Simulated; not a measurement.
**RbLuS$_{2}$: projected DOS by orbital**

```yaml
crystal:
  lattice:
    - [1.99550, 1.15210, 7.61267]
    - [-1.99550, 1.15210, 7.61267]
    - [0.00000, -2.30420, 7.61267]
  atoms:
    - { symbol: Rb, position: [0.00000, 0.00000, 0.00000] }
    - { symbol: Lu, position: [0.50000, 0.50000, 0.50000] }
    - { symbol: S, position: [0.23030, 0.23030, 0.23030] }
    - { symbol: S, position: [0.76970, 0.76970, 0.76970] }
```

Atom numbers follow the list: Rb1, Lu2, S3, S4.

Structure: COD 4030790, as refined from experiment and not relaxed.

No spin–orbit coupling, which matters for the heavy atoms here.

These are results of DFT, PBE, all-electron LAPW, scalar-relativistic, not measurements.

Settings: a Γ-centred 9×9×9 k mesh, Fermi–Dirac smearing of 0.01 eV, basis error target 1 meV/atom, no spin polarisation.

States per eV for one atom of each kind, in 0.4 eV bins named by their centres, from the valence-band top, projected on a minimal set of Löwdin-orthogonalised atomic shells; orbitals are real harmonics on the Cartesian axes, equal curves share a column, and empty bins are left out, as is all above 6.1 eV, near the top of the computed bands.

Lu2 4f:

```
# E all fz3 fxz2=fyz2 fz(x2-y2)=fxyz fx(x2-3y2) fy(3x2-y2)
-11.1 0.01 0.00 0.00 0.00 0.00 0.00
-3.9 22.43 4.70 3.82 3.01 2.01 2.04
-3.5 12.12 0.26 1.12 1.90 2.91 2.91
-3.1 0.09 0.00 0.01 0.02 0.03 0.00
-2.7 0.09 0.00 0.02 0.02 0.02 0.00
-2.3 0.02 0.00 0.00 0.00 0.00 0.00
-1.9 0.02 0.00 0.00 0.00 0.01 0.00
-1.5 0.06 0.00 0.01 0.01 0.01 0.00
-1.1 0.05 0.00 0.01 0.01 0.01 0.01
-0.7 0.06 0.01 0.01 0.01 0.00 0.01
-0.3 0.04 0.01 0.00 0.01 0.00 0.01
```

Lu2 5d:

```
# E all dz2 dxz=dyz dx2-y2=dxy
-11.5 0.02 0.00 0.00 0.01
-11.1 0.66 0.00 0.21 0.12
-10.7 0.09 0.00 0.03 0.02
-10.3 0.07 0.01 0.02 0.01
-9.9 0.11 0.01 0.02 0.03
-9.5 0.01 0.00 0.00 0.00
-3.9 0.02 0.00 0.00 0.01
-3.5 0.03 0.00 0.01 0.01
-3.1 0.30 0.04 0.06 0.07
-2.7 0.31 0.16 0.03 0.04
-2.3 0.54 0.01 0.07 0.19
-1.9 0.35 0.04 0.05 0.10
-1.5 1.48 0.29 0.36 0.23
-1.1 0.34 0.05 0.11 0.04
-0.7 0.18 0.01 0.06 0.03
-0.3 0.07 0.01 0.02 0.01
2.5 0.22 0.09 0.03 0.03
2.9 0.88 0.35 0.13 0.13
3.3 1.43 0.53 0.21 0.24
3.7 1.14 0.61 0.13 0.13
4.1 1.32 0.35 0.22 0.26
4.5 1.65 0.44 0.21 0.40
4.9 1.61 0.50 0.21 0.35
5.3 2.71 0.51 0.22 0.88
5.7 1.33 0.23 0.19 0.37
```

Rb1 4p:

```
# E all pz px=py
-11.9 0.02 0.02 0.00
-11.5 0.15 0.11 0.02
-11.1 1.48 0.39 0.55
-10.7 0.10 0.03 0.04
-10.3 2.47 0.42 1.02
-9.9 9.83 3.26 3.28
-9.5 0.67 0.65 0.01
-3.1 0.02 0.01 0.00
-2.7 0.02 0.01 0.01
-2.3 0.04 0.03 0.01
-1.9 0.01 0.01 0.00
-1.5 0.05 0.02 0.01
-1.1 0.03 0.01 0.01
-0.7 0.02 0.01 0.01
-0.3 0.01 0.01 0.00
4.5 0.01 0.00 0.00
4.9 0.01 0.00 0.00
5.3 0.01 0.00 0.00
```

S3 3p:

```
# E all pz px=py
-11.1 0.02 0.01 0.00
-10.3 0.02 0.01 0.01
-9.9 0.05 0.03 0.01
-9.5 0.01 0.00 0.00
-3.9 0.16 0.04 0.06
-3.5 0.06 0.01 0.02
-3.1 0.68 0.13 0.28
-2.7 0.92 0.50 0.21
-2.3 1.70 0.47 0.62
-1.9 0.72 0.17 0.28
-1.5 3.04 0.95 1.04
-1.1 1.84 0.64 0.60
-0.7 1.90 0.72 0.59
-0.3 1.07 0.45 0.31
0.1 0.04 0.00 0.02
2.5 0.01 0.01 0.00
2.9 0.06 0.04 0.01
3.3 0.09 0.04 0.02
3.7 0.06 0.03 0.01
4.1 0.08 0.03 0.02
4.5 0.15 0.06 0.05
4.9 0.12 0.05 0.04
5.3 0.12 0.04 0.04
5.7 0.09 0.02 0.04
```

Rb1 5s:

```
# E all
-11.5 0.08
-11.1 0.16
-10.7 0.03
-3.9 0.01
-3.1 0.02
-2.7 0.03
-2.3 0.11
-1.9 0.03
-1.5 0.06
-1.1 0.03
-0.7 0.04
-0.3 0.02
2.5 0.03
2.9 0.07
3.3 0.15
3.7 0.11
4.1 0.24
4.5 0.33
4.9 0.40
5.3 0.41
5.7 0.29
```

Lu2 6s:

```
# E all
-11.9 0.04
-11.5 0.24
-11.1 0.16
-10.7 0.01
-10.3 0.01
-9.9 0.03
-3.9 0.04
-3.5 0.02
-3.1 0.28
-2.7 0.29
-2.3 0.03
-1.9 0.02
-1.5 0.04
-1.1 0.02
-0.7 0.01
-0.3 0.01
2.5 0.01
2.9 0.05
3.3 0.07
3.7 0.06
4.1 0.07
4.5 0.08
4.9 0.14
5.3 0.19
5.7 0.04
```

S3 3s:

```
# E all
-11.9 0.05
-11.5 0.46
-11.1 2.34
-10.7 0.46
-10.3 0.26
-9.9 0.45
-9.5 0.10
-3.1 0.02
-2.7 0.06
-2.3 0.01
-1.5 0.02
-1.1 0.02
-0.7 0.01
3.3 0.01
3.7 0.02
4.1 0.03
4.5 0.04
4.9 0.05
5.3 0.06
5.7 0.03
```

Time and hardware: the run behind this (4 atoms in its input) took 2.5 min on one thread (processor not recorded). Launch command: `dft run input.yaml --threads 1 --pin off --max-ram 3072MiB --backend cpu --events-out ev --progress --plain --runs-dir out`. The program was a development build.
